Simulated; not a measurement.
LiMg: what symmetry allows forces and stress to be

```xyz
4
Lattice="3.1446 0.0000 0.0000 -1.5723 2.7233 0.0000 0.0000 0.0000 11.0548" Properties=species:S:1:pos:R:3 pbc="T T T"
Li    1.5723    0.9078    6.8404
Li    0.0000    1.8155    4.2144
Mg    0.0000    1.8155    9.6951
Mg    1.5723    0.9078    1.3596
```

Theory: DFT PBE, scalar-relativistic, plane waves, PAW.

Settings: cutoff 420 eV, Γ-centred mesh 15×15×4 on the computed 4-atom cell, Gaussian smearing of 0.10 eV; no spin polarisation.

This distorted cell has space group P-3m1, with 12 operations.

Problem. Without a calculation: in which directions can each atom feel a force?

Solution. A force must be left unchanged by every operation that keeps its atom in place, so it lies in the space that those operations leave fixed. Atoms that the group maps onto each other feel forces of one size.
| atom | site symmetry | operations at the site | equivalent to atom | allowed force (Cartesian) |
| --- | --- | --- | --- | --- |
| Li1 | 3m. | 6 | 1 | along (0.00, 0.00, 1.00) |
| Li2 | 3m. | 6 | 1 | along (0.00, 0.00, 1.00) |
| Mg3 | 3m. | 6 | 3 | along (0.00, 0.00, 1.00) |
| Mg4 | 3m. | 6 | 3 | along (0.00, 0.00, 1.00) |

That leaves 2 independent force components of 12. A relaxation in this cell that keeps the symmetry moves the atoms in these directions alone.

Problem. And the stress tensor?

Solution. It must be invariant under the point group, which leaves 2 independent components: yz, xz, xy vanish; xx = yy.

Problem. Do the computed values obey this?

Solution. Yes. Forces (eV/Å):
```
Li1  0.000  0.000  0.123
Li2  0.000  0.000 -0.123
Mg3  0.000  0.000 -0.175
Mg4  0.000  0.000  0.175
```

Stress (GPa, compression positive, xx yy zz yz xz xy): -0.53 -0.53 -3.58 0.00 0.00 0.00. The program imposes the same operations on density, forces and stress, so this confirms the analysis and is no independent test of the calculation.

Cost: the PBE single point behind this (4 atoms in its input) took 18 s on one thread (processor not recorded). Launch command: `dft run input.yaml --threads 1 --pin off --max-ram 1331MiB --backend cpu --events-out ev --progress --plain --runs-dir out`. The program was a development build.
